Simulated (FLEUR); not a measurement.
**MnNi3 under changes of volume**

One of the cells (11.596 Å³/atom); the others are scaled copies at fixed shape and fractional positions:

```xyz
4
Lattice="3.5930 0.0000 0.0000 0.0000 3.5930 0.0000 0.0000 0.0000 3.5930" Properties=species:S:1:pos:R:3 pbc="T T T"
Ni    1.7965    1.7965    0.0000
Ni    1.7965    0.0000    1.7965
Ni    0.0000    1.7965    1.7965
Mn    0.0000    0.0000    0.0000
```

* Program: FLEUR MaX-R8.1 (later development tree)
* Functional: r2SCAN
* Potentials or basis: all-electron
* Basis: FLAPW
* Kmax: 4.54 1/bohr
* k mesh: 7 × 7 × 7
* Occupations: fermi-dirac, width 0.05 eV
* Spin: collinear spin, ferromagnetic start
* Starting moments: [1.001, 1.001, 1.001, 4.0] μB

```csv
volume (Å³/atom),energy over the lowest point (meV/atom),moment (μB per cell)
10.900,?,?
11.132,0.00,5.45
11.596,9.26,5.63
12.060,35.67,5.76
12.292,54.34,5.81
```

Problem. What does the run at 10.900 Å³/atom give?

Solution. Energy over the lowest point 3.08 meV/atom; moment 5.37 μB per cell.

Worked out: A Birch-Murnaghan fit of order 2 (a polynomial in V^(-2/3)) to the other rows has its minimum at 11.15 Å³/atom with B0 = V·E''(V) = 174 GPa. It gives 3.03 meV/atom at 10.900 Å³/atom, against the run's 3.08. A parabola through the other rows of the moment, of slope 0.487 μB per Å³/atom there, extrapolates to 5.34 μB, against the run's 5.37.

Energies are extrapolated to zero smearing.

Caveats: the meta-GGA is that of a development version, with a GGA for the radial functions and cores and without core tails.

Run times: 5 timed runs behind this (r2SCAN equation of state; inputs of 4 atoms) took 3.5 to 4 min of wall time each (median 3.7 min), on one thread of Arm Neoverse V1. Launch command: `inpgen -f crystal.txt -profile fastHighL; fleur_MPI`. The hosts were shared, so the times are rough.
